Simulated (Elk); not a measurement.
# In$_{2}$Pt with the speed of light scaled

```
CELL_PARAMETERS angstrom
0.00000 3.18200 3.18200
3.18200 0.00000 3.18200
3.18200 3.18200 0.00000
ATOMIC_POSITIONS crystal
In 0.25000 0.25000 0.25000
In 0.75000 0.75000 0.75000
Pt 0.00000 0.00000 0.00000
```

The cell is entry 9009697 of the Crystallography Open Database, unrelaxed.

Level of theory: DFT with PBE, scalar-relativistic, in Elk 11.2.3 (with local patches); a Γ-centred 9×9×9 k mesh, Fermi–Dirac smearing of 0.054 eV, R·Kmax = 7.5, lmax = 8, sphere radii In 2.38, Pt 2.56 bohr, no spin polarisation. all-electron APW+lo with Dirac cores.

Spin–orbit coupling is left out of the bands (the Dirac cores keep it), which matters for the heavy atoms. Elk's basis wasn't converged run by run.

The speed of light is multiplied by the factor in the first column at a fixed cell: 100 is the non-relativistic limit, and factors under 1 make relativity stronger than in nature. Core levels are depths below the Fermi level (valence top where gapped); d and s states are counted within 12 eV under the Fermi level.

```tsv
c/c0	N(EF), interpolated DOS (states/eV/atom)	Pt 5s (eV)	Pt 4p splitting (eV)	centre of filled d (eV)	filled s in the sphere (e)	sphere electrons − Z, Pt
0.8	0.44	117.4	?	-2.93	0.82	-1.155
0.85	?	110.7	140.99	-3.08	0.74	-1.164
1	?	98.4	90.54	-3.36	0.60	-1.167
2	0.39	80.8	18.58	-3.84	0.42	-1.143
100	0.38	76.2	0.01	-4.02	0.38	-1.130
```

(1) Fill in "N(EF), interpolated DOS (states/eV/atom)" for the row "1".

(2) Give the missing entry: row "0.8", column "Pt 4p splitting (eV)".

(3) Give the missing entry: row "0.85", column "N(EF), interpolated DOS (states/eV/atom)".

(4) How does the Pt 4p splitting scale with c?

Answers

(1) 0.40.

(2) 169.00.

(3) 0.42.

(4) From c/c0 = 0.8 to 2 it falls from 169.00 to 18.58 eV, a power of c^-2.41. First-order theory gives c^−2; the excess comes from higher orders in (Z/c)², which pull the p1/2 state in.

Run times: 5 timed runs behind this (inputs of 3 atoms) took 84 to 97 s of wall time each (median 89 s), on one thread of Arm Neoverse N1. Launch command: `OMP_NUM_THREADS=1 elk`. The hosts were shared, so the times are rough.
